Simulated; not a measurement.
Strain response of HgTe

These are results of DFT PBE+D3(BJ), scalar-relativistic, plane waves, PAW, not measurements. (420 eV cutoff, 12×12×4 k-mesh, Gaussian smearing of 0.02 eV, no spin polarisation)

The relaxed crystal:

```
Hg Te
1.0
     4.52382    0.00000    0.00000
    -2.26191    3.91775    0.00000
     0.00000    0.00000   10.24981
Hg Te
3 3
Direct
  0.65125 0.65125 0.00000
  0.34875 0.00000 0.66667
  0.00000 0.34875 0.33333
  0.54357 0.54357 0.50000
  0.45643 0.00000 0.16667
  0.00000 0.45643 0.83333
```

Deformation: biaxial strain in the a-b plane, with the length and tilt of c and the atoms relaxed, all within the symmetry that the strain leaves. Energies are extrapolated to zero smearing. Gaps are Kohn–Sham gaps over the whole zone.

Spin-orbit coupling is left out, which matters for the bands and energies of heavy elements.

Q: Give the structure at +2.0 %.

A:
```
Hg Te
1.0
     4.61430    0.00000    0.00000
    -2.30715    3.99610    0.00000
     0.00000    0.00000   10.06216
Hg Te
3 3
Direct
  0.65164 0.65164 0.00000
  0.34836 0.00000 0.66667
  0.00000 0.34836 0.33333
  0.53773 0.53773 0.50000
  0.46227 0.00000 0.16667
  0.00000 0.46227 0.83333
```
Space group P3_221 (154), 2.8 meV/atom over the relaxed crystal.

This form isn't the usual stable structure of the compound.

Cost: 8 of the runs behind this (inputs of 6 atoms) took 1.8 to 6.6 min of wall time each (median 4.5 min), on one thread of Arm Neoverse N1 or Intel Xeon at 2.7 GHz. Among them: PBE+D3(BJ) single point, 1.8 min; PBE+D3(BJ) cell relaxation (3 runs), 5.8 to 6.6 min each. This isn't a like-for-like benchmark. The hosts were shared with other jobs. The program was a development build.
